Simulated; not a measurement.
Crystal: ZrPbO3.

```
CELL_PARAMETERS angstrom
4.20893 0.00000 0.00000
0.00000 4.20893 0.00000
0.00000 0.00000 4.20893
ATOMIC_POSITIONS crystal
Pb 0.50000 0.50000 0.50000
Zr 0.00000 0.00000 0.00000
O 0.00000 0.50000 0.00000
O 0.00000 0.00000 0.50000
O 0.50000 0.00000 0.00000
```

The cell is a database's computed one.

Base run:

- Program: an electronic-structure code
- Functional: PBEsol
- Potentials or basis: built-in PAW
- Cutoff: 420 eV (not typed: the program's choice for these potentials)
- k mesh: 6 × 6 × 6
- Occupations: fermi-dirac, width 0.05 eV
- Spin: no spin polarisation

Its results: band gap on the k mesh 2.19 eV, indirect (least direct gap 2.34 eV); pressure -7.4 GPa.

The run is repeated on the same cell with these changes: functional from PBEsol to r2SCAN; cutoff from 420 eV (not typed: the program's choice for these potentials) to 500 eV (not typed: the program's choice for these potentials). What comes out?

Band gap on the k mesh 2.73 eV, indirect (least direct gap 2.86 eV); pressure -5.6 GPa.

r2SCAN gives the wider gap, since meta-GGAs in the generalised Kohn-Sham scheme recover part of the derivative discontinuity.

Caveats: spin-orbit coupling is left out, which as a rule narrows the gap of such compounds by several tenths of an eV; the PAW data sets come from PBE, with cores solved anew for the run's functional, which leaves a small shift of forces and pressure.

Wall times with 5 atoms in the input: PBEsol band structure, 12 s; r2SCAN band structure, 13 s. They ran on one thread of Intel Xeon at 2.3 GHz. Launch command: `dft run input.yaml --threads 1 --pin off --max-ram 3584MiB --backend cpu --events-out ev --progress --plain --runs-dir out`. This isn't a like-for-like benchmark. The hosts were shared, so the times are rough. The program was a development build.
